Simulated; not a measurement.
Two runs on LiPt

The cell is COD entry 1523302, as deposited and not checked against the literature; nothing was relaxed. The listed cell was then made from it by scaling, straining or moving an atom.

First run: DFT, PBE, all-electron LAPW, scalar-relativistic.

Command: `dft run input.yaml --threads 1 --pin off --max-ram 2048MiB --backend cpu --events-out ev --progress --plain --runs-dir out` The run took 2.1 min on 1 thread of Arm Neoverse N1, with other jobs on the host, peak memory 0.64 GiB.

```yaml
crystal:
  lattice:
    - [2.7096918842, 0.0, 0.0]
    - [-1.354845942, 2.3466620081, 0.0]
    - [0.0, 0.0, 4.1976367293]
  atoms:
    - { symbol: Li, position: [0.0, 0.0, 0.5] }
    - { symbol: Pt, position: [0.6666666667, 0.3333333333, 0.0] }
kpoints:
  mp_grid: { grid: [17, 17, 10] }
scf:
  occupations: { method: fermi_dirac, width: 0.03 }
hamiltonian:
  xc: pbe
  pseudopotentials: { kind: all_electron, lapw: { basis_error: 0.0005 } }
output:
  forces: true
  stress: true
  eigenvalues: true
```

Result: converged; pressure 6.33 GPa; 7 SCF iterations.

Spin polarisation is left out, and whether a magnetic state lies lower isn't shown here.

Spin–orbit coupling is left out, though it moves levels of the heavy atoms by tenths of an eV or more.

The input is then changed:

```diff
@@ -8,5 +8,5 @@
     - { symbol: Pt, position: [0.6666666667, 0.3333333333, 0.0] }
 kpoints:
-  mp_grid: { grid: [17, 17, 10] }
+  mp_grid: { grid: [21, 21, 12] }
 scf:
   occupations: { method: fermi_dirac, width: 0.03 }
@@ -14,4 +14,5 @@
   xc: pbe
   pseudopotentials: { kind: all_electron, lapw: { basis_error: 0.0005 } }
+  hubbard: { sites: [{ species: Pt, l: d, u_eff: 4.0 }], double_counting: amf }
 output:
   forces: true
```

What does the second run give?

It converged; pressure 6.32 GPa; 7 SCF iterations.

The results part of its log:

```
SCF 1 converged in 7 iterations: F = -501163.258990 eV  dr2 = 3.11e-8
SCF converged after 7 iterations
Free energy (F): -501163.258990 eV
Harris-Foulkes:  -501163.258990 eV  (|F-HF|=7.04e-9)
Internal energy: -501163.255521 eV  (E = F + TS)
E sigma→0 (E₀):  -501163.257256 eV
Entropy (-TS):   -0.003469 eV (-1.734 meV/atom)
Fermi energy:    17.639966 eV
--- Per-component energies (eV) ---
  E_band       = -3821.090395
  E_kinetic    = 569096.709901
  E_xc         = -9746.320806
  E_hubbard    = -0.060036  (on-site DFT+U / exact-exchange correction)
  E_vhub       = -0.120185  (the Hubbard potential's part of the band-sum identity)
  E_electrostatic = -1060513.584580  (all electrons and nuclei)
  E_smearing   = -0.003469  (= −TS)
  E_closure    = 0.000000  (closes the sum)
  E_atoms      = -501154.002460  (free atoms, spherical and without spin; not in F)
  Σ components = -501163.258990   (vs F -501163.258990, Δ=0.00e0)
  Basis errors (estimates in eV, not in F): energy 8.3e-5 per atom: plane waves 5.8e-5 (3.0e-5 summed), levels above the bands 4.5e-175, relativity 1.0e-8, radial functions 2.5e-5, core shells 2.1e-7; eigenvalues (radial functions only) 7.9e-7; not estimated: angular momenta, meshes, grids; target (lapw.basis_error) 5.0e-4; muffin-tin radii Li 1.263 Å, Pt 1.355 Å
DFT+U double counting: amf (around mean field; hamiltonian.hubbard.double_counting)
--- Forces (eV/Å), atoms counted from 1 ---
  atom   1  Li    -0.00000000     0.00000000     0.00000000
  atom   2  Pt     0.00000000    -0.00000000     0.00000000
  max |Σ_I F_I| component: 1.85e-17 eV/Å
--- Stress (GPa, compression-positive) ---
        7.834077       0.000000       0.000000
        0.000000       7.834077       0.000000
        0.000000       0.000000       3.300488
  P = ⅓ Tr σ = 6.3229 GPa (63.229 kbar)
--- Band table (eV; the first three rows and the last of 336) ---
  k-point 0: bands = ["-285.6879", "-285.6879", "-285.6100", "-285.5924", "-285.5924", "-80.8524", "-49.4480", "-49.4429", "-49.3471", "-49.3471", "-49.3307", "-49.3281", "-49.3281", "-34.9349", "-34.9349", "-34.8912", "-28.1275", "9.0665", "12.6460", "14.3487", "14.3487", "16.3688", "16.3688", "17.7553", "24.8517", "33.3654", "34.4844"]
  k-point 1: bands = ["-285.6879", "-285.6879", "-285.6100", "-285.5924", "-285.5924", "-80.8524", "-49.4480", "-49.4429", "-49.3471", "-49.3471", "-49.3307", "-49.3281", "-49.3281", "-34.9349", "-34.9349", "-34.8915", "-28.1272", "9.0796", "12.6861", "14.3496", "14.3496", "16.3648", "16.3648", "17.5672", "25.1102", "33.3386", "34.4852"]
  k-point 2: bands = ["-285.6879", "-285.6879", "-285.6100", "-285.5924", "-285.5924", "-80.8524", "-49.4480", "-49.4429", "-49.3471", "-49.3471", "-49.3307", "-49.3281", "-49.3281", "-34.9348", "-34.9348", "-34.8921", "-28.1263", "9.1151", "12.8083", "14.3521", "14.3521", "16.3540", "16.3540", "17.0785", "25.8075", "33.2654", "34.4711"]
  k-point 335: bands = ["-285.6879", "-285.6879", "-285.6100", "-285.5924", "-285.5924", "-80.8171", "-49.4478", "-49.4449", "-49.3464", "-49.3463", "-49.3297", "-49.3297", "-49.3294", "-35.2596", "-35.2583", "-34.8234", "-28.0737", "13.1821", "13.5612", "13.8836", "14.1199", "15.5513", "20.2544", "22.8902", "23.4033", "24.2070", "25.2630"]
Occupation matrices written to <dir>
```
